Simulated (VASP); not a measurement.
The system is YbAl3.

```xyz
4
Lattice="4.2921 0.0000 0.0000 0.0000 4.2921 0.0000 0.0000 0.0000 4.2921" Properties=species:S:1:pos:R:3 pbc="T T T"
Yb    0.0000    0.0000    0.0000
Al    2.1460    0.0000    2.1460
Al    2.1460    2.1460    0.0000
Al    0.0000    2.1460    2.1460
```

The cell comes from a database or a generator and needn't be the stable form of this composition.

| Property | Result |
| --- | --- |
| Program | VASP 6.6.1 |
| Task | relaxation of cell and atoms |
| Functional | PBE |
| Potentials or basis | VASP PAW PBE potentials, release 64 (Yb, Al) |
| Cutoff | 600 eV |
| k mesh | 6 × 6 × 6 |
| Occupations | fermi-dirac, width 0.05 eV |
| Spin | collinear spin, ferromagnetic start |
| Starting moments | [1.0, 0.0, 0.0, 0.0] μB |

At the start: pressure -2.8 GPa; volume 19.77 Å³/atom.

Problem. How do energy, volume and symmetry change on relaxing?

Solution. Over 3 steps the energy falls by 7.8 meV/atom and the volume is 18.91 Å³/atom (-4.3 %); space group Pm-3m (No. 221, to 0.05 Å); moment 0.00 μB per cell.

Step by step:
| step | energy change (eV) | largest force (eV/Å) | pressure (GPa) | volume (Å³) |
| --- | --- | --- | --- | --- |
| 1 | 0.0000 | 0.0000 | -2.77 | 79.07 |
| 2 | -0.0305 | 0.0000 | 0.41 | 75.22 |
| 3 | -0.0310 | 0.0000 | 0.03 | 75.65 |

Final structure:
```
CELL_PARAMETERS angstrom
4.22924 0.00000 0.00000
0.00000 4.22924 0.00000
0.00000 0.00000 4.22924
ATOMIC_POSITIONS crystal
Yb 0.00000 0.00000 0.00000
Al 0.50000 0.00000 0.50000
Al 0.50000 0.50000 0.00000
Al 0.00000 0.50000 0.50000
```

Caveat: without U or exact exchange the f levels are misplaced, which can shift volumes.

Time and hardware: the PBE cell relaxation behind this (4 atoms in its input) took 7.7 min of wall time on one MPI rank of Intel Xeon Platinum 8488C (Sapphire Rapids). Command: `mpirun -np 1 vasp_std > vasp.out`. The host was shared with other jobs, which can slow a run.
